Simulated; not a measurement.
Crystal: ZrO2.

```
Zr O
1.0
    -2.00760    2.00760    5.34589
     2.00760   -2.00760    5.34589
     2.00760    2.00760   -5.34589
Zr O
2 4
Cartesian
  0.0000 2.0076 2.6729
  0.0000 0.0000 0.0000
  0.0000 2.0076 0.5174
  0.0000 2.0076 4.8285
  0.0000 0.0000 2.1555
  0.0000 0.0000 8.5362
```

Measurements of this composition are mostly on another form, of space group No. 14.

Base run:

```yaml
Program: an electronic-structure code
Functional: r2SCAN
Potentials_or_basis: built-in PAW
Cutoff: "500 eV (not typed: the program's choice for these potentials)"
k_mesh: 9 × 9 × 9
Occupations: fermi-dirac, width 0.05 eV
Spin: no spin polarisation
```

Its results: band gap on the k mesh 4.49 eV, indirect (least direct gap 4.71 eV); pressure -0.1 GPa; largest force 0.031 eV/Å.

The run is repeated on the same cell with these changes: functional from r2SCAN to PBE; cutoff from 500 eV (not typed: the program's choice for these potentials) to 420 eV (not typed: the program's choice for these potentials). What comes out?

Band gap on the k mesh 3.94 eV, indirect (least direct gap 4.16 eV); pressure 2.6 GPa; largest force 0.017 eV/Å.

r2SCAN gives the wider gap, since meta-GGAs in the generalised Kohn-Sham scheme recover part of the derivative discontinuity.

Caveats: the PAW data sets come from PBE, with cores solved anew for the run's functional, which leaves a small shift of forces and pressure (some runs).

Wall time of the runs with 6 atoms in the input: PBE band structure, 15 s; r2SCAN band structure, 27 s. They ran on 2 threads of Intel Xeon at 2.7 GHz. Launch command: `dft run input.yaml --threads 2 --pin off --max-ram 5632MiB --backend cpu --events-out ev --progress --plain --runs-dir out`. This isn't a like-for-like benchmark. The hosts were shared, so the times are rough. The program was a development build.
